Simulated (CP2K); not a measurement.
Runs of CP2K 2026.2 on Ta2N. Symmetry: P-3m1, No. 164, trigonal system. The conventional cell has a = 3.113 Å, b = 3.113 Å, c = 4.870 Å, α = 90.00°, β = 90.00°, γ = 120.00°. Ta (site symmetry 3m) is surrounded by 3 N at 2.18 Å. N (site symmetry -3m) has 6 Ta at 2.18 Å as nearest neighbours. The cell comes from a database or a generator and needn't be the stable form of this composition.

```tsv
task	level	potentials or basis	cell	smearing	EPS_DEFAULT	NGRIDS	points a segment of the path (NPOINTS)	bands added on the path	CUTOFF of the grids	gap on the mesh (eV)	pressure (GPa)	largest force (eV/Å)
band structure	r2SCAN	POTENTIAL_UZH Ta GTH-SCAN-q13, N GTH-SCAN-q5; TZVP-MOLOPT-SCAN-GTH basis	as given	fermi-dirac 0.01 eV	1.0E-9	5	8	4	675 Ry	none	-9.1	(a)
band structure	PBE	POTENTIAL_UZH Ta GTH-PBE-q13, N GTH-PBE-q5; TZVP-MOLOPT-PBE-GTH basis	as given	fermi-dirac 0.05 eV	1.0E-10	5	6	2	450 Ry	none	-3.5	0.12
band structure	LDA	GTH_POTENTIALS Ta GTH-PADE-q13, N GTH-PADE-q5; TZVP-MOLOPT-PBE-GTH basis	as given	fermi-dirac 0.0259 eV	1.0E-9	4	10	2	450 Ry	none	-80.4	5.16
single point	PBEsol	POTENTIAL_UZH Ta GTH-PBE-q13, N GTH-PBE-q5; TZVP-MOLOPT-PBE-GTH basis	atoms moved at random, drawn with an rms of 0.05 Å	fermi-dirac 0.05 eV	1.0E-10	5	-	-	450 Ry	none	-9.0	0.78
```

Alike in all rows: no spin polarisation; k mesh 10 × 10 × 6.

Problem. Fill in the values left out.

Solution. (a) 0.09.

Caveats: the basis of atomic orbitals isn't converged, which shifts pressures, moduli and gaps; spin-orbit coupling is left out, which moves the levels of the heavy elements (some runs); the pressure on the cell as given is tens of GPa (some runs); forces of over 1 eV/Å show positions far from the minimum, so gaps and moduli don't describe the material at rest (some runs); the potentials were made for another functional, which shifts forces and pressure (some runs).

A k mesh can miss the band edges, and the runs leave out spin-orbit coupling on Ta.

A gap of «none» marks a metal or a gap under the smearing width.

Wall time of the runs with 3 atoms in the input: LDA band structure, 1.8 min; PBE band structure, 2 min; PBEsol single point, 3 min; r2SCAN band structure, 5.1 min. They ran on one thread of Arm Neoverse V2. Launch command of the longest: `OMP_NUM_THREADS=1 cp2k.psmp -i ta2n_bands.inp -o ta2n_bands.out`. Each time covers all that its run computed. The hosts were shared, so the times are rough.
